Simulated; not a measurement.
**Response of TlF to small distortions**

```yaml
crystal:
  lattice:
    - [-1.88550, 1.88550, 3.05750]
    - [1.88550, -1.88550, 3.05750]
    - [1.88550, 1.88550, -3.05750]
  atoms:
    - { symbol: Tl, position: [0.00000, 0.00000, 0.00000] }
    - { symbol: F, position: [0.50000, 0.50000, 0.00000] }
```

Atoms are numbered in the order listed.

Conventional cell: a = 3.771 Å, b = 3.771 Å, c = 6.115 Å, α = 90.00°, β = 90.00°, γ = 90.00°. Tl (atom 1) is surrounded by 6 F at 2.67 to 3.06 Å. F (atom 2) has 6 Tl at 2.67 to 3.06 Å as nearest neighbours.

The cell comes from COD entry 1542071, which wasn't checked; take it as a given geometry.

No spin–orbit coupling, which matters for the heavy atoms here.

The calculation used DFT, PBE, all-electron LAPW, scalar-relativistic.

Settings: a Γ-centred 10×10×10 k mesh, Fermi–Dirac smearing of 0.02 eV, basis error target 0.25 meV/atom, no spin polarisation.

The unchanged cell is at 3.41 GPa.

x, y and z are the Cartesian axes of the cell as listed; fractional coordinates follow a strain, and an engineering shear is twice the off-diagonal strain component.

Q: One change gave: energy change under 1 meV/atom; stress change (xx, yy, zz, yz, xz, xy) 0.03, 0.03, 0.01, 0.00, 0.00, 0.53 GPa, compression positive; gap on the k mesh 1.97 → 1.97 eV. Which change was it?
A. equal xy, yz and zx engineering shear strains of +1.5 %
B. xy engineering shear strain of -1.5 %
C. atom 1 (Tl) moved by (0.0800, 0.0000, 0.0000) Å

A: B. For equal xy, yz and zx engineering shear strains of +1.5 %: energy change under 1 meV/atom; stress change (xx, yy, zz, yz, xz, xy) 0.02, 0.02, 0.01, -0.04, -0.04, -0.53 GPa, compression positive; gap on the k mesh 1.97 → 1.93 eV. For atom 1 (Tl) moved by (0.0800, 0.0000, 0.0000) Å: energy change +2 meV/atom; stress change (xx, yy, zz, yz, xz, xy) 0.11, 0.13, 0.03, 0.00, 0.00, 0.00 GPa, compression positive; change of the force on Tl1 (-0.077, 0.000, 0.000) eV/Å; gap on the k mesh 1.97 → 1.97 eV.

Q: What force constant does this one finite step give for Tl1 along its displacement (all its periodic images move with it)?

A: k = −ΔF·u/|u|² = 0.96 eV/Å², so the force pulls the atom back.

Cost: 4 timed runs behind this (inputs of 2 atoms) took 27 s to 2.2 min of wall time each, on one thread of Arm Neoverse V1 or Intel Xeon 6975P-C (Granite Rapids). Launch command: `dft run input.yaml --threads 1 --pin off --max-ram 2048MiB --backend cpu --events-out ev --progress --plain --runs-dir out`. The hosts were shared, and the program was a development build.
